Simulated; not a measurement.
# Compressing TiSb2: a fit and a missing row

TiSb2, I4/mcm, a = 6.725 Å, c = 5.809 Å. The structure is a COD entry; whether it is the stable form wasn't checked. The program: PBE, PAW, 420 eV, Γ-centred 8×8×8 mesh on 6 atoms, Gaussian smearing 0.10 eV; no spin polarisation. Shape and atoms are relaxed at each volume; pressure is positive in compression.

| V (Å³/atom) | P (GPa) |
| --- | --- |
| 19.266 | ? |
| 19.923 | 10.27 |
| 20.580 | 6.26 |
| 21.237 | 2.86 |
| 21.893 | -0.01 |
| 22.550 | -2.43 |
| 23.207 | -4.48 |
| 24.083 | -6.73 |

Question: Take V0 = 21.893 Å³/atom, count pressures from its P0 = -0.01 GPa, fit the third-order Birch–Murnaghan form to the other rows, and predict the missing pressure.

Answer: With the Eulerian strain f = ½[(V0/V)^(2/3) − 1] and y = (P − P0)/[3f(1 + 2f)^(5/2)], the form is the line y = B0 + 1.5 B0 (B0′ − 4) f. Rows (f, y): 0.03244, 90.3; 0.02105, 89.6; 0.01024, 88.8; -0.00976, 86.8; -0.01906, 86.2; -0.03079, 85.3. Means f = 0.0006867, y = 87.833; Σ(Δf)² = 0.003004, ΣΔfΔy = 0.2463; the slope is their ratio. y = 87.78 + 82.00 f GPa, so B0 = 87.8 GPa and B0′ = 4 + 2 × (82.00)/(3 × 87.78) = 4.62. At V = 19.266, f = 0.04448, y = 91.43 and P = 15.09 GPa. The run gave 15.01 GPa, so the fit is 0.08 GPa too high, a small miss on the scale of the series.

Cost: 8 runs of about 10 core-minutes in all, on Arm Neoverse V2 (shared hosts).